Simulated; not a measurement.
TiAu under strains and displacements

Theory: DFT PBE, scalar-relativistic, plane waves, PAW.

Plane waves to 420 eV, a k mesh through Γ of 14×14×14 on the computed 2-atom cell and Gaussian smearing (0.10 eV); no spin polarisation.

Reference cell:

```xyz
2
Lattice="3.2540 0.0000 0.0000 0.0000 3.2540 0.0000 0.0000 0.0000 3.2540" Properties=species:S:1:pos:R:3 pbc="T T T"
Ti    1.6270    1.6270    1.6270
Au    0.0000    0.0000    0.0000
```

Each variant moves atoms of this cell by the vectors given, if any (Å), and then applies a symmetric strain (tensor components, Cartesian axes). The reference cell isn't relaxed at this level. Energies are per atom at zero smearing, counted from the lowest variant. Pressure is positive in compression.

1. strain (xx yy zz yz xz xy, %) -1.79 -1.79 -1.79 0.00 0.00 0.00
2. strain (xx yy zz yz xz xy, %) 2.99 2.99 2.99 0.00 0.00 0.00
3. strain (xx yy zz yz xz xy, %) 4.14 4.14 4.14 0.00 0.00 0.00
4. strain (xx yy zz yz xz xy, %) -0.70 -0.70 -0.70 0.00 0.00 0.00
5. strain (xx yy zz yz xz xy, %) -0.22 -0.22 -0.22 0.00 0.00 0.00

```json
{"variant": "1", "ΔE (meV/atom)": "30.0", "P (GPa)": "10.32", "largest force (eV/Å)": "0.00", "gap on mesh (eV)": "0", "space group": "Pm-3m"}
{"variant": "2", "ΔE (meV/atom)": "44.1", "P (GPa)": "-9.29", "largest force (eV/Å)": "0.00", "gap on mesh (eV)": "0", "space group": "Pm-3m"}
{"variant": "3", "ΔE (meV/atom)": "87.3", "P (GPa)": "-12.14", "largest force (eV/Å)": "0.00", "gap on mesh (eV)": "0", "space group": "Pm-3m"}
{"variant": "4", "ΔE (meV/atom)": "?", "P (GPa)": "?", "largest force (eV/Å)": "?", "gap on mesh (eV)": "?", "space group": "?"}
{"variant": "5", "ΔE (meV/atom)": "0.0", "P (GPa)": "2.24", "largest force (eV/Å)": "0.00", "gap on mesh (eV)": "0", "space group": "Pm-3m"}
```

Question: Give the withheld rows.

Answer:
```
variant  ΔE (meV/atom) P (GPa) largest force (eV/Å) gap on mesh (eV) space group
      4            5.1     4.52                  0.00                 0        Pm-3m
```

Spin-orbit coupling is left out, which matters for the bands of heavy elements. Spin polarisation was left out, and a magnetic state may lie lower.

Timing: 5 timed runs behind this (PBE single point; inputs of 2 atoms) needed 7.6 to 11 s of wall time each (median 7.7 s), on one thread (processor not recorded). Launch command: `dft run input.yaml --threads 1 --pin off --max-ram 1331MiB --backend cpu --events-out ev --progress --plain --runs-dir out`. The program was a development build.
